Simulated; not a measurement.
**Ca₂Ta₂O₇: do the settings matter for the field gradients?**

Cell: a structure deposited in the COD, ions relaxed with PBE at fixed cell.

Space group Fd-3m:1 (No. 227); a = 10.3700 Å.

```
site  Wyckoff  site symmetry       x       y       z
  Ca      16c           .-3m  0.6250  0.6250  0.1250
  Ta      16d           .-3m  0.1250  0.1250  0.6250
  O9       8a           -43m  0.5000  0.5000  0.0000
 O11      48f           2.mm  0.1945  0.5000  0.0000
```

One atom of each set is listed; the run and its k-mesh use a cell of 22 atoms with edges of 7.33, 7.33, 7.33 Å.

Reference run. Computed with an electronic-structure code: DFT, PBE, plane waves and PAW, scalar-relativistic, 420 eV cutoff, Γ-centred 4×4×4 k-points, Fermi–Dirac smearing 0.02 eV.

Question: The input is changed as follows: `hamiltonian.xc`: pbe → pbesol. What happens to V_zz (10²¹ V/m²) and η?

Answer: 

```
site  V_zz reference  η reference  V_zz changed  η changed
  Ca           -9.02         0.00         -8.94       0.00
  Ta           10.53         0.00         10.41       0.00
 O11           -0.66         0.52         -0.57       0.30
```

The largest change of V_zz is on Ta, from 10.53 to 10.41. In per cent, |V_zz| changes by -1 on Ca, -1 on Ta, -14 on O (all sites that start above 0.5). Where |V_zz| stays above 0.1, η moves most on O11, from 0.52 to 0.30. Sites without a gradient aren't listed.

On the reference run: At this cell the PBE pressure is 7 GPa, so with PBE the cell would grow if it were relaxed. Without spin–orbit coupling the gradients at and beside Ta can be off by some per cent, at some sites by more. With these PAW files V_zz is typically within 2 to 3 % of all-electron values, but misses above 10 % occur on Ta.

Run times: of two timed runs behind this (inputs of 22 atoms), the shorter took 14 s of wall time and the longer 30 s, on one thread of Intel Xeon 6975P-C (Granite Rapids). Launch command: `dft run input.yaml --threads 1 --pin off --max-ram 3072MiB --backend cpu --events-out ev --progress --plain --runs-dir out`. The hosts were shared, so the times are rough. The program was a development build.
